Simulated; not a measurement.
A (100) slab of ZrS (Fm-3m (No. 225)), 5 planes, outer planes ZrS (top) and ZrS (bottom), with 10 atoms (Zr5S5) in a surface cell of A = 13.669 Å², as cut from the bulk:

```yaml
crystal:
  lattice:
    - [3.69712, 0.00000, 0.00000]
    - [0.00000, 3.69712, 0.00000]
    - [0.00000, 0.00000, 25.45704]
  atoms:
    - { symbol: Zr, position: [0.50000, 0.50000, 0.29461] }
    - { symbol: S, position: [0.00000, 0.00000, 0.29461] }
    - { symbol: Zr, position: [0.00000, 0.00000, 0.39731] }
    - { symbol: S, position: [0.50000, 0.50000, 0.39731] }
    - { symbol: Zr, position: [0.50000, 0.50000, 0.50000] }
    - { symbol: S, position: [0.00000, 0.00000, 0.50000] }
    - { symbol: Zr, position: [0.00000, 0.00000, 0.60269] }
    - { symbol: S, position: [0.50000, 0.50000, 0.60269] }
    - { symbol: Zr, position: [0.50000, 0.50000, 0.70539] }
    - { symbol: S, position: [0.00000, 0.00000, 0.70539] }
```

Method: DFT PBE, scalar-relativistic, plane waves, PAW. Plane waves to 420 eV, a k mesh through Γ of 9×9×1 on the computed 10-atom cell and Gaussian smearing (0.10 eV); no spin polarisation.

Against the same 10 atoms in the bulk, the slab as cut lies 1.464 eV higher and the relaxed slab 0.397 eV higher.

Question: Work out the surface energy before and after relaxation.

Answer: The slab has two faces, so γ = (E_slab − N·E_bulk)/(2A), the mean of both. As cut: 1.464/(2 × 13.669) = 0.0536 eV/Å², and 1 eV/Å² = 16.02 J/m², so γ = 0.86 J/m². Relaxed: 0.397/(2 × 13.669) = 0.0145 eV/Å² = 0.23 J/m². Relaxation recovers 73 % of the cost of cutting.

Question: What is the ideal work of this cut, per area?

Answer: Griffith's ideal work is 2γ: 1.72 J/m² if the new faces stay rigid, 0.47 J/m² if they relax. One thickness was run, 5 planes, so γ can still shift with it.

Cutting ZrS along (100) is cheap at 0.86 J/m² because the planes are charge-neutral and each surface atom loses only one of its six nearest neighbours. The Zr 4d electrons left over after bonding to sulfur make the compound metallic, so they can also screen the disturbance at the cut.

The striking figure is the 73 % recovered on relaxation. Rock-salt (100) faces usually relax modestly, by a slight rumpling of cations against anions, and a gain this large suggests that more than the outermost planes is involved. Possibly the cut releases a distortion that the ideal cubic bulk suppresses by symmetry, with Zr and S shifting against each other through much of the film. Part of the gain would then be bulk structural energy, and 0.23 J/m² would understate the true cost of the surface. The rigid value is therefore the safer measure of the bonds broken, while the relaxed work of 0.47 J/m² is weak evidence for easy cleavage. Relaxing a bulk cell from slightly displaced positions would separate the two contributions.

Wall times, where recorded: PBE single point (2 runs, 2 to 10 atoms), 3.7 to 19 s each on one thread of AMD EPYC 9R45 (Zen 5); PBE cell relaxation (2 atoms), 16 s on one thread of Arm Neoverse V1; PBE relaxation (10 atoms), 92 s on one thread of AMD EPYC 9R45 (Zen 5). Launch command: `dft run input.yaml --threads 1 --pin off --max-ram 2560MiB --backend cpu --events-out ev --progress --plain --runs-dir out`. This isn't a like-for-like benchmark. The hosts were shared, and the program was a development build.
